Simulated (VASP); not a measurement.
Crystal: ZnGeN2.

```
Zn Ge N
1.0
     5.45400    0.00000    0.00000
     0.00000    6.44100    0.00000
     0.00000    0.00000    5.19400
Zn Ge N
4 4 8
Direct
  0.08300 0.62000 0.00000
  0.91700 0.38000 0.50000
  0.41700 0.12000 0.50000
  0.58300 0.88000 0.00000
  0.08300 0.12500 0.00000
  0.91700 0.87500 0.50000
  0.41700 0.62500 0.50000
  0.58300 0.37500 0.00000
  0.07000 0.11500 0.36500
  0.93000 0.88500 0.86500
  0.43000 0.61500 0.86500
  0.57000 0.38500 0.36500
  0.09500 0.64000 0.38500
  0.90500 0.36000 0.88500
  0.40500 0.14000 0.88500
  0.59500 0.86000 0.38500
```

| Quantity | Value |
| --- | --- |
| Program | VASP 6.6.1 |
| Task | relaxation of cell and atoms |
| Functional | PBE |
| Potentials or basis | VASP PAW PBE potentials, release 64 (Zn, Ge_d, N) |
| Cutoff | 600 eV |
| k mesh | 6 × 4 × 6 |
| Occupations | gaussian, width 0.03 eV |
| Spin | no spin polarisation |

At the start: pressure 4.3 GPa; volume 11.40 Å³/atom.

Q: Where does the relaxation end?

A: Over 14 steps the energy falls by 13.9 meV/atom and the volume is 11.74 Å³/atom (+2.9 %); space group Pna2_1 (No. 33, to 0.05 Å).

Step by step:
| step | energy change (eV) | largest force (eV/Å) | pressure (GPa) | volume (Å³) |
| --- | --- | --- | --- | --- |
| 1 | 0.0000 | 0.7369 | 4.27 | 182.46 |
| 2 | -0.1466 | 0.5305 | -2.62 | 190.59 |
| 3 | -0.1690 | 0.4479 | -0.99 | 188.33 |
| 4 | -0.2122 | 0.1348 | -0.18 | 187.87 |
| 5 | -0.2130 | 0.1586 | -0.03 | 187.80 |
| 6 | -0.2189 | 0.0902 | 0.08 | 187.69 |
| 7 | -0.2208 | 0.1228 | 0.18 | 187.59 |
| 8 | -0.2220 | 0.0517 | -0.16 | 187.95 |
| 9 | -0.2225 | 0.0187 | 0.04 | 187.83 |
| 10 | -0.2225 | 0.0194 | -0.06 | 187.84 |
| 11 | -0.2228 | 0.0210 | 0.06 | 187.76 |
| 12 | -0.2228 | 0.0207 | 0.06 | 187.75 |
| 13 | -0.2229 | 0.0102 | -0.11 | 187.85 |
| 14 | -0.2229 | 0.0079 | -0.07 | 187.83 |

Final structure:
```
Zn Ge N
1.0
     5.50927    0.00000    0.00000
     0.00000    6.49568    0.00000
     0.00000    0.00000    5.24863
Zn Ge N
4 4 8
Direct
  0.08426 0.62462 0.99929
  0.91574 0.37538 0.49929
  0.41574 0.12462 0.49929
  0.58426 0.87538 0.99929
  0.07630 0.12548 0.99997
  0.92370 0.87452 0.49997
  0.42370 0.62548 0.49997
  0.57630 0.37452 0.99997
  0.06581 0.11018 0.35866
  0.93419 0.88982 0.85866
  0.43419 0.61018 0.85866
  0.56581 0.38982 0.35866
  0.09810 0.64015 0.39208
  0.90190 0.35985 0.89208
  0.40190 0.14015 0.89208
  0.59810 0.85985 0.39208
```

Run time: the PBE cell relaxation behind this (16 atoms in its input) needed 54 min (wall time) on one NVIDIA H100 GPU, with one MPI rank of AMD EPYC 7R13 (Zen 3). Command: `mpirun -np 1 vasp_std > vasp.out`. The host and GPU were shared with other jobs, which can slow a run.
